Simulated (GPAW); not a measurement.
# TiAu (P-6m2) in GPAW: a series of runs, part 2 of 2

GPAW 26.7.0. Earlier steps stand in the parts before.

### 4 Phonons, PBE

Input file run.py:

```python
import json
import numpy as np
from ase import Atoms
from ase.constraints import FixSymmetry
from ase.filters import FrechetCellFilter
from ase.io import read, write
from ase.optimize import BFGS
from phonopy import Phonopy
from phonopy.structure.atoms import PhonopyAtoms
from gpaw import GPAW, PW

atoms = read('POSCAR')

calc = GPAW(mode=PW(600),
            xc='PBE',
            kpts={'size': (7, 7, 4), 'gamma': True},
            occupations={'name': 'fermi-dirac', 'width': 0.05},
            nbands=24,
            convergence={'density': 1e-06, 'eigenstates': 1e-09},
            maxiter=150,
            txt='gpaw.txt')
atoms.calc = calc
atoms.set_constraint(FixSymmetry(atoms))
BFGS(FrechetCellFilter(atoms), trajectory='relax.traj', logfile='-').run(fmax=0.005, steps=40)
atoms.set_constraint()
energy = atoms.get_potential_energy()
forces = atoms.get_forces()
stress = atoms.get_stress()
calc.write('gs.gpw')
write('result.traj', atoms)
print('Cell:', atoms.cell.cellpar().round(4))
print(atoms.get_scaled_positions().round(5))

def force_constants(scale):
    unit = PhonopyAtoms(symbols=atoms.get_chemical_symbols(), cell=atoms.cell[:] * scale**(1 / 3),
                        scaled_positions=atoms.get_scaled_positions())
    ph = Phonopy(unit, supercell_matrix=np.diag([1, 1, 1]), primitive_matrix=np.eye(3), symprec=1e-4)
    ph.generate_displacements(distance=0.02)
    forces = []
    for i, sc in enumerate(ph.supercells_with_displacements):
        a = Atoms(sc.symbols, cell=sc.cell, scaled_positions=sc.scaled_positions, pbc=True)
        c = GPAW(mode=PW(510),
                 xc='PBE',
                 kpts={'size': (7, 7, 4), 'gamma': True},
                 occupations={'name': 'fermi-dirac', 'width': 0.05},
                 nbands=24,
                 convergence={'density': 1e-06, 'eigenstates': 1e-09},
                 maxiter=150,
                 txt=f'disp-{scale:.3f}-{i:02d}.txt')
        a.calc = c
        f = a.get_forces()
        forces.append(f - f.mean(axis=0))
        print(f'displacement {i}: drift', f.mean(axis=0).round(5), flush=True)
    ph.forces = forces
    ph.produce_force_constants()
    ph.symmetrize_force_constants()
    return ph

qpoints = [[0.0, 0.0, 0.0]]
results = {}
for scale in [1.0]:
    ph = force_constants(scale)
    ph.run_qpoints(qpoints)
    nu = ph.qpoints.frequencies * 33.35641  # THz to cm^-1
    results[f'{scale:.3f}'] = nu.tolist()
    for qp, f in zip(qpoints, nu):
        print(scale, np.round(qp, 4), f.round(2))
json.dump(results, open('phonons.json', 'w'))
```

Input file POSCAR:

```
TiAu
1.0
    2.9864759274      0.0000000000      0.0000000000
   -1.4932379637      2.5863640209      0.0000000000
    0.0000000000      0.0000000000      4.5540180000
Au Ti
1 1
Direct
    0.3333333333      0.6666666667      0.5000000000
    0.0000000000      0.0000000000      0.0000000000
```

Potentials or basis: GPAW PAW data sets (gpaw-data 1.2.1), pw.

Command:

```
> OMP_NUM_THREADS=1 python run.py
```

gpaw.txt:

```text
__  _  _
 | _ |_)|_||  |
 |__||  | ||/\| - 26.7.0

Input parameters:
  mode=PW(ecut=600.0),
  convergence={'density': 1e-06, 'eigenstates': 1e-09},
  kpts=MonkhorstPack(size=(7, 7, 4), gamma=True),
  maxiter=150,
  nbands=24,
  occupations=Occupations(name='fermi-dirac', width=0.05),
  xc=XC(name='PBE')

Diagonalizing LCAO Hamiltonian
Converting LCAO to pw mode

         Au

       Ti

Atoms  # Å, Bohr magnetons
|   | symbol |         x |        y |        z |    initial magnetic moments |
|---|--------|-----------|----------|----------|-----------------------------|
| 0 |     Au | -0.000000 | 1.724243 | 2.277009 | ( 0.0000,  0.0000,  0.0000) |
| 1 |     Ti | -0.000000 | 0.000000 | 0.000000 | ( 0.0000,  0.0000,  0.0000) |

Unit cell  # Å
| periodic |         x |        y |        z |  lengths |     angles |
|----------|-----------|----------|----------|----------|------------|
|      yes |  2.986476 | 0.000000 | 0.000000 | 2.986476 |  90.000000 |
|      yes | -1.493238 | 2.586364 | 0.000000 | 2.986476 |  90.000000 |
|      yes |  0.000000 | 0.000000 | 4.554018 | 4.554018 | 120.000000 |

Number of symmetries: 12
Symmetry operations  # r_c * U_cc + t_c -> r_c
|    | kind |            matrix            |
|----|------|------------------------------|
|  0 |  σ   |  1, 1, 0,  0,-1, 0,  0, 0, 1 |
|  1 |  C2  |  1, 1, 0,  0,-1, 0,  0, 0,-1 |
|  2 |  E   |  1, 0, 0,  0, 1, 0,  0, 0, 1 |
|  3 |  σ   |  1, 0, 0,  0, 1, 0,  0, 0,-1 |
|  4 |  C3  |  0, 1, 0, -1,-1, 0,  0, 0, 1 |
|  5 |  S3  |  0, 1, 0, -1,-1, 0,  0, 0,-1 |
|  6 |  σ   |  0,-1, 0, -1, 0, 0,  0, 0, 1 |
|  7 |  C2  |  0,-1, 0, -1, 0, 0,  0, 0,-1 |
|  8 |  σ   | -1, 0, 0,  1, 1, 0,  0, 0, 1 |
|  9 |  C2  | -1, 0, 0,  1, 1, 0,  0, 0,-1 |
| 10 |  C3  | -1,-1, 0,  1, 0, 0,  0, 0, 1 |
| 11 |  S3  | -1,-1, 0,  1, 0, 0,  0, 0,-1 |
[... 127 lines left out ...]
convergence criteria:
- Maximum integral of absolute [dens]ity change: 1e-06 electrons / valence electron
- Maximum integral of absolute [eigenst]ate change: 1e-09 eV^2 / valence electron
- Maximum [total energy] change in last 3 cyles: 0.0005 eV / valence electron
maximum number of iterations: 150

SCF iterations
|iter     | |      energy | eigst |  dens |
|---------|-|-------------|-------|-------|
|iter:   1| |  -12.462781 | -0.04 |       |
|iter:   2| |  -11.159280 | -2.18 | -0.85 |
|iter:   3| |  -10.357644 | -2.07 | -1.06 |
|iter:   4| |  -10.124970 | -2.06 | -1.34 |
|iter:   5| |  -10.119531 | -4.00 | -2.00 |
|iter:   6| |  -10.116187c| -3.38 | -2.17 |
|iter:   7| |  -10.116077c| -5.28 | -2.85 |
|iter:   8| |  -10.116104c| -6.03 | -3.34 |
|iter:   9| |  -10.116109c| -7.06 | -4.11 |
|iter:  10| |  -10.116106c| -8.35 | -4.49 |
|iter:  11| |  -10.116106c| -9.68c| -5.24 |
|iter:  12| |  -10.116106c|-10.22c| -5.96 |
|iter:  13| |  -10.116106c|-10.80c| -6.54c|

Converged in 13 steps
Energy contributions relative to reference atoms: (reference = -539822.285391)

Energy contributions:
  Kinetic:         -10.316672
  Coulomb:           7.550877
  Zero:              0.206476
  External:          0.000000
  Xc:               -7.540222
  Entropy:          -0.033130
  Spinorbit:         0.000000
  ----------------------------
  Free energy:     -10.132671
  Extrapolated:    -10.116106

dipole moment: (11.220772, -6.478325, -14.480900)  # |e|*Ang

Fermi level: 9.204
Eigenvalues  # (at kpt = [0.000, 0.000, 0.000])
| band index |      eig [eV] | occ [0-2] |
|------------|---------------|-----------|
|          0 |       -47.844 |     2.000 |
|        ... |               |           |
|          3 |       -23.838 |     2.000 |
|          4 |         0.624 |     2.000 |
|          5 |         3.112 |     2.000 |
|          6 |         4.473 |     2.000 |
|          7 |         4.473 |     2.000 |
|          8 |         5.430 |     2.000 |
[... 8 lines left out ...]
|         17 |        23.530 |     0.000 |
|         18 |        26.330 |     0.000 |
|        ... |               |           |
|         23 |        29.403 |     0.000 |

No gap
No difference between direct/indirect transitions

Stress tensor  # eV/Ang^3
|        x |        y |        z |
|----------|----------|----------|
| 0.001970 | 0.000000 | 0.000000 |
| 0.000000 | 0.001970 | 0.000000 |
| 0.000000 | 0.000000 | 0.002761 |

Forces  # eV/Ang
|       x |        y |       z |
|---------|----------|---------|
| 0.00000 |  0.00000 | 0.00000 |  # Au   0
| 0.00000 | -0.00000 | 0.00000 |  # Ti   1

Interpolating wave functions to new cell

         Au

       Ti

Atoms  # Å, Bohr magnetons
|   | symbol |         x |        y |        z |    initial magnetic moments |
|---|--------|-----------|----------|----------|-----------------------------|
| 0 |     Au | -0.000000 | 1.723816 | 2.276219 | ( 0.0000,  0.0000,  0.0000) |
| 1 |     Ti | -0.000000 | 0.000000 | 0.000000 | ( 0.0000,  0.0000,  0.0000) |

Unit cell  # Å
| periodic |         x |        y |        z |  lengths |     angles |
|----------|-----------|----------|----------|----------|------------|
|      yes |  2.985737 | 0.000000 | 0.000000 | 2.985737 |  90.000000 |
|      yes | -1.492868 | 2.585724 | 0.000000 | 2.985737 |  90.000000 |
|      yes |  0.000000 | 0.000000 | 4.552439 | 4.552439 | 120.000000 |

Number of symmetries: 12
Symmetry operations  # r_c * U_cc + t_c -> r_c
|    | kind |            matrix            |
|----|------|------------------------------|
|  0 |  σ   |  1, 1, 0,  0,-1, 0,  0, 0, 1 |
|  1 |  C2  |  1, 1, 0,  0,-1, 0,  0, 0,-1 |
|  2 |  E   |  1, 0, 0,  0, 1, 0,  0, 0, 1 |
|  3 |  σ   |  1, 0, 0,  0, 1, 0,  0, 0,-1 |
|  4 |  C3  |  0, 1, 0, -1,-1, 0,  0, 0, 1 |
|  5 |  S3  |  0, 1, 0, -1,-1, 0,  0, 0,-1 |
|  6 |  σ   |  0,-1, 0, -1, 0, 0,  0, 0, 1 |
|  7 |  C2  |  0,-1, 0, -1, 0, 0,  0, 0,-1 |
|  8 |  σ   | -1, 0, 0,  1, 1, 0,  0, 0, 1 |
|  9 |  C2  | -1, 0, 0,  1, 1, 0,  0, 0,-1 |
| 10 |  C3  | -1,-1, 0,  1, 0, 0,  0, 0, 1 |
| 11 |  S3  | -1,-1, 0,  1, 0, 0,  0, 0,-1 |
[... 163 lines left out ...]
Fermi level: 9.216
Eigenvalues  # (at kpt = [0.000, 0.000, 0.000])
| band index |      eig [eV] | occ [0-2] |
|------------|---------------|-----------|
|          0 |       -47.830 |     2.000 |
|        ... |               |           |
|          3 |       -23.824 |     2.000 |
|          4 |         0.629 |     2.000 |
|          5 |         3.119 |     2.000 |
|          6 |         4.481 |     2.000 |
|          7 |         4.481 |     2.000 |
|          8 |         5.438 |     2.000 |
[... 8 lines left out ...]
|         17 |        23.544 |     0.000 |
|         18 |        26.346 |     0.000 |
|        ... |               |           |
|         23 |        29.426 |     0.000 |

No gap
No difference between direct/indirect transitions

Stress tensor  # eV/Ang^3
|         x |         y |        z |
|-----------|-----------|----------|
|  0.001348 | -0.000000 | 0.000000 |
| -0.000000 |  0.001348 | 0.000000 |
|  0.000000 |  0.000000 | 0.001920 |

Forces  # eV/Ang
|        x |        y |       z |
|----------|----------|---------|
|  0.00000 |  0.00000 | 0.00000 |  # Au   0
| -0.00000 | -0.00000 | 0.00000 |  # Ti   1

Interpolating wave functions to new cell

         Au

       Ti

Atoms  # Å, Bohr magnetons
|   | symbol |         x |        y |        z |    initial magnetic moments |
|---|--------|-----------|----------|----------|-----------------------------|
| 0 |     Au | -0.000000 | 1.722877 | 2.274455 | ( 0.0000,  0.0000,  0.0000) |
| 1 |     Ti | -0.000000 | 0.000000 | 0.000000 | ( 0.0000,  0.0000,  0.0000) |

Unit cell  # Å
| periodic |         x |        y |        z |  lengths |     angles |
|----------|-----------|----------|----------|----------|------------|
|      yes |  2.984111 | 0.000000 | 0.000000 | 2.984111 |  90.000000 |
|      yes | -1.492056 | 2.584316 | 0.000000 | 2.984111 |  90.000000 |
|      yes |  0.000000 | 0.000000 | 4.548910 | 4.548910 | 120.000000 |

Number of symmetries: 12
Symmetry operations  # r_c * U_cc + t_c -> r_c
|    | kind |            matrix            |
|----|------|------------------------------|
|  0 |  σ   |  1, 1, 0,  0,-1, 0,  0, 0, 1 |
|  1 |  C2  |  1, 1, 0,  0,-1, 0,  0, 0,-1 |
|  2 |  E   |  1, 0, 0,  0, 1, 0,  0, 0, 1 |
|  3 |  σ   |  1, 0, 0,  0, 1, 0,  0, 0,-1 |
|  4 |  C3  |  0, 1, 0, -1,-1, 0,  0, 0, 1 |
|  5 |  S3  |  0, 1, 0, -1,-1, 0,  0, 0,-1 |
|  6 |  σ   |  0,-1, 0, -1, 0, 0,  0, 0, 1 |
|  7 |  C2  |  0,-1, 0, -1, 0, 0,  0, 0,-1 |
|  8 |  σ   | -1, 0, 0,  1, 1, 0,  0, 0, 1 |
|  9 |  C2  | -1, 0, 0,  1, 1, 0,  0, 0,-1 |
| 10 |  C3  | -1,-1, 0,  1, 0, 0,  0, 0, 1 |
| 11 |  S3  | -1,-1, 0,  1, 0, 0,  0, 0,-1 |
[... 163 lines left out ...]
Fermi level: 9.241
Eigenvalues  # (at kpt = [0.000, 0.000, 0.000])
| band index |      eig [eV] | occ [0-2] |
|------------|---------------|-----------|
|          0 |       -47.801 |     2.000 |
|        ... |               |           |
|          3 |       -23.794 |     2.000 |
|          4 |         0.641 |     2.000 |
|          5 |         3.133 |     2.000 |
|          6 |         4.497 |     2.000 |
|          7 |         4.497 |     2.000 |
|          8 |         5.458 |     2.000 |
[... 8 lines left out ...]
|         17 |        23.575 |     0.000 |
|         18 |        26.383 |     0.000 |
|        ... |               |           |
|         23 |        29.476 |     0.000 |

No gap
No difference between direct/indirect transitions

Stress tensor  # eV/Ang^3
|         x |         y |        z |
|-----------|-----------|----------|
| -0.000045 | -0.000000 | 0.000000 |
|  0.000000 | -0.000045 | 0.000000 |
|  0.000000 |  0.000000 | 0.000035 |

Forces  # eV/Ang
|        x |        y |       z |
|----------|----------|---------|
| -0.00000 | -0.00000 | 0.00000 |  # Au   0
| -0.00000 |  0.00000 | 0.00000 |  # Ti   1

# Writing to gs.gpw (mode='')
```

What came out:

* Free energy: -10.1325 eV
* Relaxed volume: 17.54 Å³/atom
* Relaxed cell: a = 2.984 Å, b = 2.984 Å, c = 4.549 Å, α = 90.00°, β = 90.00°, γ = 120.00°
* Space group after relaxing (to 0.05 Å): P-6m2 (No. 187)
* Pressure after relaxing: 0.0 GPa
* Band gap on the k mesh: none (metal or under the smearing width)
* Highest phonon frequency at Γ: 205 cm⁻¹

Final structure:
```xyz
2
Lattice="2.9841 0.0000 0.0000 -1.4921 2.5843 0.0000 0.0000 0.0000 4.5489" Properties=species:S:1:pos:R:3 pbc="T T T"
Au    0.0000    1.7229    2.2745
Ti    0.0000    0.0000    0.0000
```

Phonon frequencies in cm⁻¹ (negative: imaginary):
| q point | frequencies |
| --- | --- |
| (0.000, 0.000, 0.000) | 0 0 0 106 106 205 |

Caveat: with these Cu and Au data sets, volumes or pressures lay over 1.5 % or 2 GPa off other programs in two to four cells of ten; the cutoff is short for stress and forces, so pressures can be off by a GPa or more.

### 5 Summary

| task | level | potentials or basis | cell | k mesh | cutoff (eV) | band path | band points | convergence | supercell | supercell k mesh | pressure (GPa) |
| --- | --- | --- | --- | --- | --- | --- | --- | --- | --- | --- | --- |
| band structure | LDA | the program's PAW data sets (release 1.2.1) made for this functional, pw | as given | 8 × 8 × 5 | 600 | GMKGALHA,LM,KH | 80 | - | - | - | -10.6 |
| equation of state | LDA | the program's PAW data sets (release 1.2.1) made for this functional, pw | as given | 8 × 8 × 5 | 600 | - | - | - | - | - | - |
| phonons | PBE | GPAW PAW data sets (gpaw-data 1.2.1), pw | relaxed | 7 × 7 × 4 | 510 | - | - | density=1e-06 eigenstates=1e-09 | 1 × 1 × 1 | 7 × 7 × 4 | 0.0 |

Alike in all rows: no spin polarisation; smearing fermi-dirac 0.05 eV.

Caveats: with these Cu and Au data sets, volumes or pressures lay over 1.5 % or 2 GPa off other programs in two to four cells of ten; spin-orbit coupling is left out, which moves the levels of the heavy elements (some runs); the minimum lies near or beyond the end of the volumes run (some runs); the cutoff is short for stress and forces, so pressures can be off by a GPa or more (some runs).

Total energies depend on the potentials used, so only differences within one code and one set of settings carry meaning.
